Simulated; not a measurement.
Here is a calculation.

input.yaml

```yaml
crystal:
  lattice:
    - [-2.0127148974, 2.0127148974, 5.4756243684]
    - [2.0127148974, -2.0127148974, 5.4756243684]
    - [2.0127148974, 2.0127148974, -5.4756243684]
  atoms:
    - { symbol: La, position: [0.0, 0.0, 0.0] }
    - { symbol: Ru, position: [0.25, 0.75, 0.5] }
    - { symbol: Ru, position: [0.75, 0.25, 0.5] }
    - { symbol: P, position: [0.35491024, 0.35491024, 0.0] }
    - { symbol: P, position: [0.64508976, 0.64508976, 0.0] }
hamiltonian:
  xc: pbesol
  pseudopotentials: { kind: paw }
kpoints:
  mp_grid: { grid: [9, 9, 9] }
  band_path:
    path:
      - [[0.0, 0.0, 0.0], [0.0, 0.0, 0.5], [-0.067556514, 0.067556514, 0.5], [-0.283778257, 0.283778257, 0.283778257], [0.0, 0.0, 0.0], [0.5, 0.5, -0.5], [0.283778257, 0.716221743, -0.283778257], [0.0, 0.5, 0.0], [0.25, 0.25, 0.25], [0.5, 0.5, -0.067556514], [0.5, 0.5, -0.5]]
      - [[0.0, 0.0, 0.5], [0.25, 0.25, 0.25]]
    npoints: 14
scf:
  occupations: { method: fermi_dirac, width: 0.05 }
  n_extra_bands: 12
output:
  forces: true
  stress: true
  eigenvalues: true
  fatbands: false
```

Potentials or basis: built-in PAW.

Launch:

```bash
$ dft run input.yaml --threads 2 --pin off --max-ram 5632MiB --backend cpu --events-out ev --progress --plain --runs-dir out
```

Question: Predict the pressure.

Answer: -3.4 GPa.

Question: Predict the band gap on the k mesh.

Answer: None (metal or under the smearing width).

Question: Estimate the largest force.

Answer: 0.146 eV/Å.

Levels at the corners of the path, in eV from the Fermi level:
```tsv
point	band 25	band 26	band 27	band 28	band 29	band 30
Γ	-0.68	-0.68	-0.37	1.18	1.51	1.51
X	-1.10	-1.09	-0.90	-0.71	1.36	1.41
Y	-1.12	-0.84	-0.79	-0.70	1.37	1.42
S	-2.20	-0.42	0.32	0.60	1.60	1.68
Γ	-0.68	-0.68	-0.37	1.18	1.51	1.51
Z	-0.03	-0.03	0.89	1.18	1.46	1.65
S1	-2.20	-0.42	0.32	0.60	1.60	1.68
N	-1.73	-1.50	0.43	1.02	1.16	1.68
P	-1.19	-1.10	-1.10	-0.90	1.39	1.39
Y1	-1.12	-0.84	-0.79	-0.70	1.37	1.42
Z	-0.03	-0.03	0.89	1.18	1.46	1.65
X	-1.10	-1.09	-0.90	-0.71	1.36	1.41
P	-1.19	-1.10	-1.10	-0.90	1.39	1.39
```

Caveat: spin-orbit coupling is left out, which moves the levels of the heavy elements; the PAW data sets come from PBE, with cores solved anew for the run's functional, which leaves a small shift of forces and pressure.
